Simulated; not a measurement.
# TiCo3 (Pm-3m): further runs

One crystal, TiCo3, is run at these levels: PBEsol, LDA; tasks: elastic constants, single point, equation of state.

Everything below comes from runs of the program. Logs are shortened: lines on timing, memory, paths and dates and some standing lists are left out, and cuts for length are marked.

## Step 1: The crystal as given

It takes space group Pm-3m (No. 221, cubic). Conventional cell: a = 3.571 Å, b = 3.571 Å, c = 3.571 Å, α = 90.00°, β = 90.00°, γ = 90.00°. Around Co (site symmetry 4/mmm) lie 8 Co at 2.53 Å and 4 Ti at 2.53 Å. Ti (site symmetry m-3m) has 12 Co at 2.53 Å as nearest neighbours.

## Step 2: Elastic constants, PBEsol, collinear spin, ferromagnetic start

File input.yaml:

```yaml
crystal:
  lattice:
    - [3.571, 0.0, 0.0]
    - [0.0, 3.571, 0.0]
    - [0.0, 0.0, 3.571]
  atoms:
    - { symbol: Co, position: [0.5, 0.5, 0.0], spin: 2.0 }
    - { symbol: Co, position: [0.5, 0.0, 0.5], spin: 2.0 }
    - { symbol: Co, position: [0.0, 0.5, 0.5], spin: 2.0 }
    - { symbol: Ti, position: [0.0, 0.0, 0.0], spin: 1.0 }
hamiltonian:
  xc: pbesol
  pseudopotentials: { kind: paw }
magnetization:
  spin_polarized: true
kpoints:
  mp_grid: { grid: [6, 6, 6] }
scf:
  occupations: { method: fermi_dirac, width: 0.05 }
output:
  forces: true
  stress: true
elastic:
  mode: relaxed_ion
  stencil: two_point
```

Potentials or basis: built-in PAW.

Launch:

```bash
$ dft run input.yaml --threads 2 --pin off --max-ram 5632MiB --backend cpu --events-out ev --progress --plain --runs-dir out
```

The log of the run:

```text
Warning: RAYON_NUM_THREADS=2 ignored (pool sized by the plan → 2); use --threads N
Engine: dft, aarch64-unknown-linux-gnu
Pseudopotentials: kind: paw
Pseudopotential: Co, paw, valence charge 17, recommended cutoff 420 eV (normal), Co.paw
Pseudopotential: Ti, paw, valence charge 12, recommended cutoff 420 eV (normal), Ti.paw
Functional definition: PBEsol
  exchange = pbesol_x
  correlation = pbesol_c
Crystal: 4 atoms, lattice volume = 45.538 Å³
Basis set: ecut = 420 eV, 895 PW (Γ), exchange–correlation on 48×48×48 points (8 copies of the dense FFT grid, shifted against one another)
Bands: 42, of which v1, the nominal top of the filled ones, is band 32 counted from 1 (31 counted from 0)
Symmetry: 48 space group operations
Space group: Pm-3m (ITA 221), of the structure as read, at distance tolerance 3.6e-5 Å
Magnetic group: BNS 221.92 (UNI 1594), of the structure as read, at distance tolerance 3.6e-5 Å
k-points: 20 of 216
Non-local potential: Co, projectors of the file, l = 0: 3, l = 1: 2, l = 2: 3, l = 3: 1
Non-local potential: Ti, projectors of the file, l = 0: 3, l = 1: 2, l = 2: 3, l = 3: 1
PAW form: soft (Blöchl's): semilocal exchange-correlation on the pseudo side does not see the compensation charge
PAW frozen core: Co, regenerated for the run's functional, and the local potential with it (the file was generated under x = pbe(κ = 0.804, μ = 0.2195149727645171), c = pbe(β = 0.06672455060314922))
PAW frozen core: Ti, regenerated for the run's functional, and the local potential with it (the file was generated under x = pbe(κ = 0.804, μ = 0.2195149727645171), c = pbe(β = 0.06672455060314922))
PAW one-centre angular grid: Co, 590 points (default); XC on 64 Gauss nodes
PAW one-centre angular grid: Ti, 590 points (default); XC on 64 Gauss nodes
Initial density: superposition of atomic densities (chi_scale 0.1, normalization cell)
Starting moments: Σ|m| = 7 μB on 4 of 4 sites
Initial wavefunctions: pseudopotential atomic-orbital guess
Functional: x = pbesol(κ = 0.804, μ = 0.12345679012345678), c = pbesol(β = 0.046)
SCF 1 converged in 12 iterations: F = -17754.041676 eV  dr2 = 7.48e-9
[... 126 lines left out ...]
  E_vpaw       = -1633.587666  (= ΣTr[D̂ρ^β])
  E_aug_tail   = 0.000279  (compensation charges beyond the density's cutoff)
  E_ewald      = -9257.561599
  E_core_change = 0.704642  (= ΣΔE_core)
  E_smearing   = -0.037758  (= −TS)
  E_closure    = -0.000000  (closes the sum)
  Σ components = -17754.041676   (vs F -17754.041676, Δ=0.00e0)
--- Forces (eV/Å), atoms counted from 1 ---
  atom   1  Co     0.00000000    -0.00000000     0.00000000
  atom   2  Co     0.00000000    -0.00000000    -0.00000000
  atom   3  Co     0.00000000    -0.00000000    -0.00000000
  atom   4  Ti    -0.00000000     0.00000000    -0.00000000
  max |Σ_I F_I| component: 2.52e-28 eV/Å
--- Stress (GPa, compression-positive) ---
       -3.580670       0.000000      -0.000000
       -0.000000      -3.580670       0.000000
       -0.000000       0.000000      -3.580670
  P = ⅓ Tr σ = -3.5807 GPa (-35.807 kbar)
--- Band table (eV; the first three rows and the last of 40) ---
  k-point 0 ↑: bands = ["-76.8495", "-76.8036", "-76.8036", "-40.3740", "-40.3740", "-40.3740", "-40.1659", "-40.1659", "-40.1659", "-40.1460", "-40.1460", "-40.1460", "-37.7939", "-14.1731", "-14.1731", "-14.1731", "10.0288", "13.5691", "13.5691", "13.8106", "14.3635", "14.3635", "14.3635", "16.5322", "16.5322", "16.5322", "17.4308", "17.4308", "17.9835", "18.2880", "18.2880", "18.2880", "20.5303", "20.5303", "21.3741", "21.3741", "21.3741", "21.7060", "21.7060", "21.7060"]
  k-point 1 ↑: bands = ["-76.8467", "-76.8063", "-76.8036", "-40.3686", "-40.3686", "-40.3649", "-40.1682", "-40.1682", "-40.1665", "-40.1589", "-40.1491", "-40.1491", "-37.7898", "-14.1907", "-14.1739", "-14.1739", "10.4006", "13.6949", "13.7960", "13.9627", "14.4851", "14.5164", "14.5164", "16.3912", "16.6241", "16.6241", "17.2894", "17.4482", "17.7744", "17.7744", "17.8440", "18.2884", "19.4182", "20.3817", "20.4759", "20.4759", "21.1890", "21.6801", "23.1251", "23.1251"]
  k-point 2 ↑: bands = ["-76.8397", "-76.8132", "-76.8036", "-40.3567", "-40.3567", "-40.3421", "-40.1893", "-40.1757", "-40.1757", "-40.1676", "-40.1532", "-40.1532", "-37.7817", "-14.2257", "-14.1756", "-14.1756", "11.4378", "13.7217", "14.3559", "14.3688", "14.8087", "14.9695", "14.9695", "16.0279", "16.5869", "16.5869", "16.9292", "17.0442", "17.0442", "17.3496", "17.5185", "17.5807", "18.2891", "19.7039", "19.7039", "20.0814", "20.9152", "21.6305", "25.1384", "25.1384"]
  k-point 19 ↓: bands = ["-75.5791", "-75.5791", "-75.5791", "-39.1674", "-39.1193", "-39.1193", "-39.1193", "-38.9459", "-38.9459", "-38.9459", "-38.9147", "-38.9147", "-38.0971", "-14.5315", "-14.5315", "-14.5315", "13.9462", "13.9462", "13.9462", "14.7904", "17.0439", "17.0439", "17.0439", "17.3559", "17.3559", "17.3559", "17.4948", "17.4948", "18.0201", "18.8415", "18.8415", "18.8415", "19.2432", "19.2432", "19.2432", "20.6347", "20.6347", "20.6347", "21.3103", "21.3103"]
--- Elastic constants: 2 strain directions × 2 members + reference (group order 48) ---
  dense FFT box of the reference and of every strained cell: 24×24×24
  strains applied: 11, 23; error gains: componentwise 1.00 (the most a stress slope's error grows in a printed constant), spectral 1.73 (1 for all six strains in a standard setting)
  C = ∂σ_k/∂η_j (tension-positive GPa; Voigt order 11 22 33 23 13 12):
       267.993    162.271    162.271     -0.000     -0.000     -0.000
       162.271    267.993    162.271     -0.000     -0.000     -0.000
       162.271    162.271    267.993     -0.000     -0.000     -0.000
        -0.000     -0.000      0.000    136.005     -0.000     -0.000
        -0.000     -0.000      0.000      0.000    136.005      0.000
        -0.000      0.000     -0.000      0.000      0.000    136.005
  reference stress σ⁰ (GPa):      3.581      3.581      3.581     -0.000      0.000      0.000
  C* (energy form; C + prestress term) asymmetry max|C*_kj − C*_jk| = 5.684e-14 GPa — a small one proves nothing (zero by symmetry where the batch's group is 432, −43m or m−3m); a large one is finite-difference/SCF noise where every solve meets its electron count
  moduli (Voigt/Reuss/Hill, GPa): K = 197.51/197.51/197.51   G = 102.75/83.48/93.11   E = 241.41   ν = 0.296
  mechanically stable: yes (min eigenvalue of sym C = 105.72 GPa)
  strain η (Voigt 11):  stress-route row diagonal C_11 = 267.99 GPa, energy-path curvature d²(F+E_count+ΔE)/dδ²/Ω₀ = 268.68 GPa
         δ    σ_11 (GPa)             F (eV)   n_scf  n_hpsi   n_pw
    -2.000e-3       3.0415      -17754.0435963      19   85508    912   relax 0 steps, max|allowed force component| 5.62e-28 eV/Å
     2.000e-3       4.1134      -17754.0395061      13   70481    912   relax 0 steps, max|allowed force component| 2.58e-29 eV/Å
  strain η (Voigt 23):  stress-route row diagonal C_44 = 136.00 GPa, energy-path curvature d²(F+E_count+ΔE)/dδ²/Ω₀ = 134.84 GPa
         δ    σ_23 (GPa)             F (eV)   n_scf  n_hpsi   n_pw
    -2.000e-3      -0.2720      -17754.0416103      14   93159    912   relax 0 steps, max|allowed force component| 5.01e-29 eV/Å
     2.000e-3       0.2720      -17754.0416103      14   86079    912   relax 0 steps, max|allowed force component| 5.17e-29 eV/Å
```

elastic.tsv:

```text
# convention: tension-positive GPa; Voigt order 11 22 33 23 13 12; engineering shear strains; stresses and constants hold the Pulay correction, whose part of sigma0, of c and of each member's stress the lines and columns named pulay_correction_..._gpa give (of c_energy it is that of c and, on the columns of strains 1 to 3, that of sigma0; of a layer's constants it is that of c in the plane, times a tenth of its plane spacing in ang); where a line pulay_correction_withheld stands none holds it
[... 15 lines left out ...]
6	-5.8288502405e-29	6.5881120016e-29	-1.4012984643e-45	8.3819281199e-31	5.1657620345e-63	1.3600455952e2	1.3896667098e-16	1.3896667098e-16	1.3896667098e-16	8.3819281199e-31	5.1657620345e-63	1.3600455952e2	4.3226972843e-33	1.6918627241e-32	1.7105694145e-49	-8.4391883201e-34	-5.2010513574e-66	-1.3693365938e-1
```

elastic_members.tsv:

```text
# convention: tension-positive GPa; Voigt order 11 22 33 23 13 12; engineering shear strains; stresses and constants hold the Pulay correction, whose part of sigma0, of c and of each member's stress the lines and columns named pulay_correction_..._gpa give (of c_energy it is that of c and, on the columns of strains 1 to 3, that of sigma0; of a layer's constants it is that of c in the plane, times a tenth of its plane spacing in ang); where a line pulay_correction_withheld stands none holds it
[... 10 lines left out ...]
3	2.0000000000e-3	3.5802069099e0	3.5797330356e0	3.5797330356e0	2.7200912584e-1	-3.8215834520e-16	0.0000000000e0	-1.7754041610e4	-1.7754022730e4	14	86079	912	0	5.1670389292e-29	0.0000000000e0	-1.5320166977e-1	-1.5286428273e-1	-1.5286428273e-1	-2.7386723542e-4	3.3927409908e-20	3.3927409908e-20	1.4341674305e-5	0.0000000000e0
```

Run time: 33 s. Hardware: 2 threads of Arm Neoverse V2, shared host; peak memory 0.48 GiB.

Results:

* Free energy: -17754.0417 eV
* Pressure: -3.6 GPa
* Band gap on the k mesh: none (metal or under the smearing width)
* Net moment: 2.60 μB per cell
* Absolute moment: 3.67 μB per cell
* Site moments: Co +1.04; Ti -0.33 μB
* Elastic constants C11, C12, C44: 268, 162, 136 GPa
* Voigt bulk modulus: 198 GPa

Elastic tensor in Voigt notation (GPa, in the Cartesian axes of the cell as first typed):
```
268 162 162   0   0   0
162 268 162   0   0   0
162 162 268   0   0   0
  0   0   0 136   0   0
  0   0   0   0 136   0
  0   0   0   0   0 136
```

Caveat: the cell is more than 3 GPa from zero pressure, which shifts response properties; elastic constants of metals need much finer meshes, so these are rough; the PAW data sets come from PBE, with cores solved anew for the run's functional, which leaves a small shift of forces and pressure.

(Part 1 of 2 ends here.)
